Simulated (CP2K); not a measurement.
Runs of CP2K 2026.2 on Ru. The structure is hexagonal, space group P6_3/mmc (No. 194). The conventional cell has a = 2.706 Å, b = 2.706 Å, c = 4.282 Å, α = 90.00°, β = 90.00°, γ = 120.00°. Ru (site symmetry -6m2) has 12 Ru at 2.65 to 2.71 Å as nearest neighbours. 

```csv
level,cutoff of the non-local correlation (Ry),gap on the mesh (eV),pressure (GPa)
LDA,-,none,(a)
vdW-DF2,300,none,30.9
PBEsol,-,none,-2.8
SCAN,-,none,-3.6
OLYP,-,none,0.5
AM05,-,none,(b)
```

Alike in all rows: task band structure; potentials or basis POTENTIAL_UZH Ru GTH-PBE-q16; TZVP-MOLOPT-PBE-GTH basis; no spin polarisation; cell as given; k mesh 11 × 11 × 6; smearing fermi-dirac 0.05 eV.

Task: Estimate the missing entries.

Result: (a) -7.9; (b) -4.8.

Caveats: the potentials were made for another functional, which shifts forces and pressure; the basis of atomic orbitals isn't converged, which shifts pressures, moduli and gaps; the pressure on the cell as given is tens of GPa (some runs).

A k mesh can miss the band edges, and the runs leave out spin-orbit coupling on Ru.

A gap of «none» marks a metal or a gap under the smearing width.

Runs at the PBE level aren't shown here.

Wall-clock times with 2 atoms in the input: LDA band structure, 84 s; PBEsol band structure, 85 s; AM05 band structure, 85 s; vdW-DF2 band structure, 86 s; OLYP band structure, 91 s; SCAN band structure, 3.9 min. They ran on one thread of Arm Neoverse V2. The times give a sense of scale, and aren't a controlled comparison. The hosts were shared with other jobs.
